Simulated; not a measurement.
Stress against strain in TiPbO3

```yaml
crystal:
  lattice:
    - [3.89920, 0.00000, 0.00000]
    - [0.00000, 3.89920, 0.00000]
    - [0.00000, 0.00000, 4.14990]
  atoms:
    - { symbol: Ti, position: [0.50000, 0.50000, 0.53820] }
    - { symbol: Pb, position: [0.00000, 0.00000, 0.00000] }
    - { symbol: O, position: [0.50000, 0.50000, 0.11300] }
    - { symbol: O, position: [0.50000, 0.00000, 0.61500] }
    - { symbol: O, position: [0.00000, 0.50000, 0.61500] }
```

Atom numbers follow the list: Ti1, Pb2, O3, O4, O5.

The cell comes from COD entry 2107521, which wasn't checked; take it as a given geometry.

Spin–orbit coupling is left out, though it moves levels of the heavy atoms by tenths of an eV or more.

These are results of DFT, PBE, all-electron LAPW, scalar-relativistic, not measurements.

The runs use a Γ-centred 9×9×8 k mesh, Fermi–Dirac smearing of 0.03 eV, basis error target 0.5 meV/atom, no spin polarisation.

The strain is applied along the Cartesian axes of the cell as listed (the other components stay zero). Fractional coordinates are held (clamped ions).

σ is the change of stress from the unstrained cell, whose pressure is 5.24 GPa (positive in compression); in σ tension is positive, so slopes are stress–strain coefficients at that pressure.

Only quantities that a quadratic follows smoothly over the whole series are listed; rougher ones are left out.

```
εxx = εyy  σzz (GPa)  σxx (GPa)
  -0.0300      -8.65     -14.96
  -0.0100      -2.65      -4.44
   0.0000       0.00       0.00
   0.0100       2.44       3.97
   0.0200       4.68       7.50
   0.0300       6.73      10.65
```

Task: Fit the series and read off the stiffness at zero strain.

Result: Least-squares fits y = p0 + p1 x + p2 x² to the rows give σzz (GPa): p1 = 256, p2 = -1100; σxx (GPa): p1 = 426, p2 = -2400. So C13 + C23 = 256 GPa and C11 + C12 = 426 GPa, for these axes.

Task: One run, at εxx = εyy = -0.0200, is withheld. Predict its row.

Result: The fits give -5.55, -9.48; the run gave -5.53, -9.41.

Run times: 7 timed runs behind this (inputs of 5 atoms) needed 89 s to 6.1 min of wall time each (median 2 min), on 2 threads of various Arm Neoverse and Intel Xeon processors. Launch command: `dft run input.yaml --threads 2 --pin off --max-ram 8192MiB --backend cpu --events-out ev --progress --plain --runs-dir out`. The hosts were shared, so the times are rough. The program was a development build.
